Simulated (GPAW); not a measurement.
A run of GPAW 26.7.0 is set up as follows.

Contents of run.py:

```python
from ase import Atoms
from ase.dft.bandgap import bandgap
from ase.io import write
from ase.units import GPa
from gpaw import GPAW, PW

atoms = Atoms(['Ti', 'S', 'S'],
              cell=[[3.412, 0.0, 0.0],
                    [-1.706, 2.9548786777, 0.0],
                    [0.0, 0.0, 5.695]],
              scaled_positions=[[0.0, 0.0, 0.0],
                                [0.6666666667, 0.3333333333, 0.75],
                                [0.3333333333, 0.6666666667, 0.25]],
              pbc=True)

calc = GPAW(mode=PW(600),
            xc='PBE',
            kpts={'size': (9, 9, 5), 'gamma': True},
            occupations={'name': 'methfessel-paxton', 'order': 0, 'width': 0.028999999999999998},
            nbands=24,
            convergence={'density': 1e-05, 'energy': 1e-05},
            maxiter=150,
            txt='gpaw.txt')
atoms.calc = calc
energy = atoms.get_potential_energy()
forces = atoms.get_forces()
stress = atoms.get_stress()
calc.write('gs.gpw')
write('result.traj', atoms)
print(f'Energy: {energy:.6f} eV')
print('Forces (eV/A):')
print(forces.round(4))
print('Stress (GPa):', (stress / GPa).round(3))
print('Fermi level:', round(calc.get_fermi_level(), 4), 'eV')
print(f'Gap: {bandgap(calc)[0]:.4f} eV, direct: {bandgap(calc, direct=True)[0]:.4f} eV')
```

Potentials or basis: GPAW PAW data sets (gpaw-data 1.2.1), pw.

Launch:

```bash
$ OMP_NUM_THREADS=1 python run.py
```

(1) What does it give for the pressure?

(2) Predict the largest force.

(3) Estimate the band gap on the k mesh.

## Answers

(1) 0.4 GPa.

(2) 0.097 eV/Å.

(3) none (metal or under the smearing width).

Time and hardware: the PBE single point behind this (3 atoms in its input) took 39 s of wall time on one thread of Arm Neoverse V1. The host was shared with other jobs, which can slow a run.
